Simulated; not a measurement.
Runs of the program on CdCl2. Symmetry: R-3m, No. 166, trigonal system. Conventional cell: a = 3.850 Å, b = 3.850 Å, c = 17.460 Å, α = 90.00°, β = 90.00°, γ = 120.00°. Around Cd (site symmetry -3m) lie 6 Cl at 2.66 Å. Around Cl (site symmetry 3m) lie 3 Cd at 2.66 Å.

```csv
potentials or basis,cutoff (eV),basis error allowed,gap on the mesh (eV),pressure (GPa),largest force (eV/Å)
"all-electron LAPW, non-relativistic",213,0.002 eV/atom,3.79,(a),0.20
"all-electron LAPW, inner shells corrected to Dirac's equation",213,0.002 eV/atom,3.27,-1.3,0.32
"all-electron LAPW, scalar-relativistic",213,0.002 eV/atom,3.27,-1.3,0.32
all-electron PAW datasets made for the crystal,260,-,3.27,-1.3,0.32
```

Alike in all rows: task band structure; level PBEsol; no spin polarisation; cell as given; k mesh 8 × 8 × 8; smearing fermi-dirac 0.05 eV.

Problem. Estimate the missing entries.

Solution. (a) -0.3.

Caveats: the cell's inner coordinates are idealised or old, which leaves forces on the atoms; relativity is left out, which matters for the heavier elements (some runs).

A k mesh can miss the band edges, and the runs leave out spin-orbit coupling on Cd.

The runs don't all hold the same shells in valence.

Run times: 4 timed runs behind this (PBEsol band structure; inputs of 3 atoms) took 25 to 30 s of wall time each, on 2 threads of Intel Xeon at 2.5 GHz (Skylake/Cascade Lake). Launch command: `dft run input.yaml --threads 2 --pin off --max-ram 8192MiB --backend cpu --events-out ev --progress --plain --runs-dir out`. The hosts were shared, and the program was a development build.
